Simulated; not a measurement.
A plane-wave DFT run (scalar-relativistic PAW potentials unless the input names others): input and command.

```yaml
crystal:
  lattice:
    - [-0.0398272566, 1.9913628292, 1.9913628292]
    - [1.9913628292, -0.0398272566, 1.9913628292]
    - [1.9515355726, 1.9515355726, 0.0]
  atoms:
    - { symbol: Al, position: [0.0, 0.0, 0.0] }
basis:
  ecutwfc: 420
kpoints:
  mp_grid: { grid: [26, 26, 26] }
hamiltonian:
  xc: pbe
  dispersion: d3bj
scf:
  occupations: { method: fermi_dirac, width: 0.3 }
  n_extra_bands: 0
  max_iter: 60
output:
  forces: true
  eigenvalues: true
  stress: true
```

```bash
dft run input.yaml --threads 1 --pin off --max-ram 2560MiB --backend cpu --events-out ev --progress --plain --runs-dir out
```

Q: What is wrong with this input?

A: The program refuses it, because of too few bands (scf.n_extra_bands: not typed → 0). Also changed, but not at fault: scf.occupations: {"method": "gaussian", "width": 0.15} → {"method": "fermi_dirac", "width": 0.3}. With the sound run's settings it is accepted.

Abridged log:
```
Error: inconsistent input (scf.n_extra_bands, scf.occupations.method): n_bands = 2 leaves no empty band above the 2 bands per channel that the deck's 3 electrons occupy, and the occupations search for the Fermi level (a smearing at a finite width, or tetrahedra): a level found among occupied bands alone can fill a metal as an insulator; raise scf.n_extra_bands until at least 3 bands are solved (omitted, it auto-derives to 6) (see scf.n_extra_bands in the input reference)
```